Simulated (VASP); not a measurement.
# Cu2O (Cuprite) (Pn-3m) in VASP: notebook, part 2 of 2

VASP 6.6.1. Earlier steps stand in the parts before.

### Step 5. Relaxation of the atoms, PBE (a relaxed cell with its volume scaled by 1.06)

Contents of INCAR:

```
SYSTEM = Cu2O
ALGO = Fast
EDIFF = 1E-7
EDIFFG = -0.01
ENCUT = 600
GGA = PE
IBRION = 2
ISIF = 2
ISMEAR = 0
KPAR = 2
LASPH = .True.
LCHARG = .False.
LREAL = .False.
LWAVE = .False.
NELM = 80
NSW = 40
PREC = Accurate
SIGMA = 0.03
```

Contents of KPOINTS:

```
k-points
0
Gamma
  6 6 6
  0 0 0
```

Contents of POSCAR:

```
Cu2O                                    
1.0
    4.3916034305      0.0000000000      0.0000000000
    0.0000000000      4.3916034305      0.0000000000
    0.0000000000      0.0000000000      4.3916034305
  Cu              O             
     4     2
Direct
     0.2500000000000000    0.2500000000000000    0.2500000000000000
     0.2500000000000000    0.7500000000000000    0.7500000000000000
     0.7500000000000000    0.7500000000000000    0.2500000000000000
     0.7500000000000000    0.2500000000000000    0.7500000000000000
     0.0000000000000000    0.0000000000000000    0.0000000000000000
     0.5000000000000000    0.5000000000000000    0.5000000000000000
```

Potentials or basis: VASP PAW PBE potentials, release 64 (Cu, O).

Started as:

```sh
cat potpaw_PBE.64/Cu/POTCAR potpaw_PBE.64/O/POTCAR > POTCAR
mpirun -np 2 vasp_std > vasp.out
```

OUTCAR:

```text
SYSTEM = Cu2O
   EDIFF = 1E-7
   EDIFFG = -0.01
   ENCUT = 600
   GGA = PE
   IBRION = 2
   ISIF = 2
   ISMEAR = 0
   LASPH = .True.
   LREAL = .False.
   NELM = 80
   NSW = 40
   PREC = Accurate

 ion  position               nearest neighbor table
   1  0.250  0.250  0.250-   5 1.90   6 1.90
   2  0.250  0.750  0.750-   5 1.90   6 1.90
   3  0.750  0.750  0.250-   5 1.90   6 1.90
   4  0.750  0.250  0.750-   5 1.90   6 1.90
   5  0.000  0.000  0.000-   1 1.90   2 1.90   3 1.90   4 1.90
   6  0.500  0.500  0.500-   1 1.90   2 1.90   3 1.90   4 1.90

  LATTYP: Found a simple cubic cell.
 ALAT       =     4.3916034305

  Lattice vectors:

 A1 = (   4.3916034305,   0.0000000000,   0.0000000000)
 A2 = (   0.0000000000,   4.3916034305,   0.0000000000)
 A3 = (   0.0000000000,   0.0000000000,   4.3916034305)

Analysis of symmetry for initial positions (statically):
[... 180 lines left out ...]
  energy without entropy =      -27.20975157  energy(sigma->0) =      -27.20975157

 E-fermi :   3.9917     XC(G=0): -10.5604

 val. band max:        3.7951353214   @ k =   0.0000   0.0000   0.0000
 cond. band min:       4.1481389716   @ k =   0.0000   0.0000   0.0000
 fundamental gap:      0.3530036502
 Fermi energy:         3.9916878027

 k-point     1 :       0.0000    0.0000    0.0000
  band No.  band energies     occupation
      1     -15.6415      2.00000
      2     -15.0628      2.00000
      3      -2.6971      2.00000
      4      -2.6971      2.00000
      5      -2.6971      2.00000
      6      -0.5205      2.00000
[... 709 lines left out ...]
     32       8.3820      0.00000
     33       8.3869      0.00000

------------------------ aborting loop because EDIFF is reached ----------------------------------------

  FORCE on cell =-STRESS in cart. coord.  units (eV):
  Direction    XX          YY          ZZ          XY          YZ          ZX
  --------------------------------------------------------------------------------------
  -------------------------------------------------------------------------------------
  Total       -2.9644635     -2.9644635     -2.9644635      0.0000000      0.0000000      0.0000000
  in kB      -56.0773329    -56.0773329    -56.0773329      0.0000000      0.0000000      0.0000000
  external PRESSURE =     -56.0773329 kB  Pullay stress =       0.0000000 kB

 VOLUME and BASIS-vectors are now :
 -----------------------------------------------------------------------------
  energy-cutoff  :      600.00
  volume of cell :       84.70
      direct lattice vectors                 reciprocal lattice vectors
     4.391603431  0.000000000  0.000000000     0.227707264  0.000000000  0.000000000
     0.000000000  4.391603431  0.000000000     0.000000000  0.227707264  0.000000000
     0.000000000  0.000000000  4.391603431     0.000000000  0.000000000  0.227707264

 POSITION                                       TOTAL-FORCE (eV/Angst)
 -----------------------------------------------------------------------------------
      1.09790      1.09790      1.09790        -0.000000     -0.000000     -0.000000
      1.09790      3.29370      3.29370         0.000000     -0.000000      0.000000
      3.29370      3.29370      1.09790         0.000000      0.000000     -0.000000
      3.29370      1.09790      3.29370        -0.000000      0.000000      0.000000
      0.00000      0.00000      0.00000         0.000000     -0.000000     -0.000000
      2.19580      2.19580      2.19580         0.000000     -0.000000     -0.000000
 -----------------------------------------------------------------------------------
    total drift:                                0.000000      0.000000      0.000000

  FREE ENERGIE OF THE ION-ELECTRON SYSTEM (eV)
  ---------------------------------------------------
  free  energy   TOTEN  =       -27.2097515688 eV

  energy  without entropy=      -27.2097515688  energy(sigma->0) =      -27.20975157

 reached required accuracy - stopping structural energy minimisation
```

CONTCAR:

```text
Cu2O
   1.00000000000000
     4.3916034305000000    0.0000000000000000    0.0000000000000000
     0.0000000000000000    4.3916034305000000    0.0000000000000000
     0.0000000000000000    0.0000000000000000    4.3916034305000000
  Cu              O
     4     2
Direct
     0.2500000000000000    0.2500000000000000    0.2500000000000000
     0.2500000000000000    0.7500000000000000    0.7500000000000000
     0.7500000000000000    0.7500000000000000    0.2500000000000000
     0.7500000000000000    0.2500000000000000    0.7500000000000000
     0.0000000000000000    0.0000000000000000    0.0000000000000000
     0.5000000000000000    0.5000000000000000    0.5000000000000000

  0.00000000E+00  0.00000000E+00  0.00000000E+00
  0.00000000E+00  0.00000000E+00  0.00000000E+00
  0.00000000E+00  0.00000000E+00  0.00000000E+00
  0.00000000E+00  0.00000000E+00  0.00000000E+00
  0.00000000E+00  0.00000000E+00  0.00000000E+00
  0.00000000E+00  0.00000000E+00  0.00000000E+00
```

It took 34 s on 2 MPI ranks of AMD EPYC 7R13 (Zen 3), shared host; peak memory 0.2 GiB.

What came out:

| Item | Value |
| --- | --- |
| Free energy | -27.2098 eV |
| Pressure after relaxing | -5.6 GPa |
| Band gap on the k mesh | 0.35 eV, direct |

Final structure:
```xyz
6
Lattice="4.3916 0.0000 0.0000 0.0000 4.3916 0.0000 0.0000 0.0000 4.3916" Properties=species:S:1:pos:R:3 pbc="T T T"
Cu    1.0979    1.0979    1.0979
Cu    1.0979    3.2937    3.2937
Cu    3.2937    3.2937    1.0979
Cu    3.2937    1.0979    3.2937
O     0.0000    0.0000    0.0000
O     2.1958    2.1958    2.1958
```

Levels at points of the mesh, in eV from the valence-band top:
```tsv
k point	band 26	band 27	band 28	band 29	band 30	band 31
(0.00, 0.00, 0.00)	0.00	0.00	0.00	0.35	1.55	1.55
(0.50, 0.00, 0.00)	-1.04	-0.34	-0.34	2.07	2.07	4.28
(0.50, 0.50, 0.00)	-1.06	-0.57	-0.57	1.88	1.88	3.69
(0.50, 0.50, 0.50)	-0.50	-0.50	-0.50	2.60	2.60	2.60
```

Caveat: the relaxation stopped at its first step, so nothing moved. A k mesh can miss the band edges.

### Step 6. The runs side by side

| cell | gap on the mesh (eV) | pressure (GPa) |
| --- | --- | --- |
| atoms relaxed | 0.47 | 0.0 |
| atoms relaxed from: a relaxed cell with its volume scaled by 1.02 | 0.43 | -2.1 |
| atoms relaxed from: a relaxed cell with its volume scaled by 1.04 | 0.39 | -4.0 |
| atoms relaxed from: a relaxed cell with its volume scaled by 1.06 | 0.35 | -5.6 |

Alike in all rows: task relaxation of the atoms; level PBE; potentials or basis VASP PAW PBE potentials, release 64 (Cu, O); no spin polarisation; k mesh 6 × 6 × 6; cutoff (eV) 600; smearing gaussian 0.03 eV.

Caveats: the relaxation stopped at its first step, so nothing moved.

Total energies depend on the potentials used, so only differences within one code and one set of settings carry meaning.

### Step 7. How close it comes

Step 2. A measured gap of Cu2O is 2.17 eV (direct; quoted in “Importance of surface oxygen vacancies for ultrafast hot carrier relaxation and transport in Cu2O”, 2021, arxiv:2103.03167); the calculated 0.47 eV misses it by -1.70 eV. So large a miss can be the level of theory's own, or it may mean another phase, state or a wrong row. The value is that of PBE on a finite k mesh, which can miss the band edges, without temperature or zero-point motion. Semilocal functionals fall short of measured gaps as a rule.
